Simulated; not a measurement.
**AgBr: convergence with basis error**

The system is AgBr.

```
Ag Br
1.0
     0.00000    2.87015    2.87015
     2.87015    0.00000    2.87015
     2.87015    2.87015    0.00000
Ag Br
1 1
Direct
  0.00000 0.00000 0.00000
  0.50000 0.50000 0.50000
```

| Quantity | Value |
| --- | --- |
| Program | unnamed code |
| Task | convergence study |
| Functional | PBE |
| Potentials or basis | all-electron LAPW, scalar-relativistic |
| Cutoff | 134 eV (chosen from the basis error) |
| Basis error allowed | 0.03 eV/atom |
| k mesh | 8 × 8 × 8 |
| Occupations | fermi-dirac, width 0.05 eV |
| Spin | no spin polarisation |

These are the settings of the first run; the series varies basis error, with any setting tied to it.

Hardware: 1 thread of Arm Neoverse V1, on a shared host.

| basis error | energy less the tightest run, at zero smearing (meV/atom) | pressure (GPa) | SCF cycles | CPU time (s) | peak memory (GiB) |
| --- | --- | --- | --- | --- | --- |
| 0.03 eV/atom | 8.52 | 2.41 | 7 | 3.8 | 0.22 |
| 0.01 eV/atom | 2.74 | 2.35 | 7 | 4.5 | 0.24 |
| 0.003 eV/atom | 0.80 | 2.33 | 7 | 5.7 | 0.26 |
| 0.001 eV/atom | 0.25 | 2.32 | 7 | 7 | 0.29 |
| 0.0003 eV/atom | 0.06 | 2.32 | 7 | 9.4 | 0.32 |
| 0.0001 eV/atom | 0.00 | 2.32 | 7 | 13 | 0.35 |

Against the tightest run, the energy stays within 1 meV/atom from 0.003 eV/atom on; the pressure stays within 0.1 GPa from 0.03 eV/atom on. The tightest run that finished is the yardstick and may itself not be fully converged.

The runs don't all hold the same shells in valence.
